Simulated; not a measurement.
Crystal: Sr3SnO.

```
Sn Sr O
1.0
     5.12000    0.00000    0.00000
     0.00000    5.12000    0.00000
     0.00000    0.00000    5.12000
Sn Sr O
1 3 1
Direct
  0.00000 0.00000 0.00000
  0.50000 0.50000 0.00000
  0.50000 0.00000 0.50000
  0.00000 0.50000 0.50000
  0.50000 0.50000 0.50000
```

* Program: an electronic-structure code
* Task: relaxation of cell and atoms
* Functional: PBEsol
* Dispersion: D4
* Potentials or basis: built-in PAW
* Cutoff: 420 eV (not typed: the program's choice for these potentials)
* k mesh: 5 × 5 × 5
* Occupations: fermi-dirac, width 0.05 eV
* Spin: no spin polarisation

At the start: volume 26.84 Å³/atom.

Question: Where does the relaxation end?

Answer: It ends after 6 steps and the volume is 26.00 Å³/atom (-3.2 %); space group Pm-3m (No. 221, to 0.05 Å).

Step by step:
```csv
step,energy change (eV),largest force (eV/Å),volume (Å³)
1,0.0000,0.0000,134.22
2,-0.0175,0.0000,127.71
3,-0.0229,0.0000,130.18
4,-0.0206,0.0000,130.18
5,-0.0207,0.0000,129.99
6,-0.0206,0.0000,129.99
```

Final structure:
```yaml
crystal:
  lattice:
    - [5.06564, 0.00000, 0.00000]
    - [0.00000, 5.06564, 0.00000]
    - [0.00000, 0.00000, 5.06564]
  atoms:
    - { symbol: Sn, position: [0.00000, 0.00000, 0.00000] }
    - { symbol: Sr, position: [0.50000, 0.50000, 0.00000] }
    - { symbol: Sr, position: [0.50000, 0.00000, 0.50000] }
    - { symbol: Sr, position: [0.00000, 0.50000, 0.50000] }
    - { symbol: O, position: [0.50000, 0.50000, 0.50000] }
```

Caveat: the plane-wave basis is chosen anew once the cell has moved, so the energies of steps on either side of that aren't comparable; pairwise dispersion overbinds metals, which lowers pressure and volume; the PAW data sets come from PBE, with cores solved anew for the run's functional, which leaves a small shift of forces and pressure.

Run time: the PBEsol+D4 cell relaxation behind this (5 atoms in its input) needed 19 s of wall time on 2 threads of Intel Xeon at 2.5 GHz (Skylake/Cascade Lake), with a peak memory of 0.43 GiB. Command: `dft run input.yaml --threads 2 --pin off --max-ram 5632MiB --backend cpu --events-out ev --progress --plain --runs-dir out`. The host was shared, so the time is rough. The program was a development build.
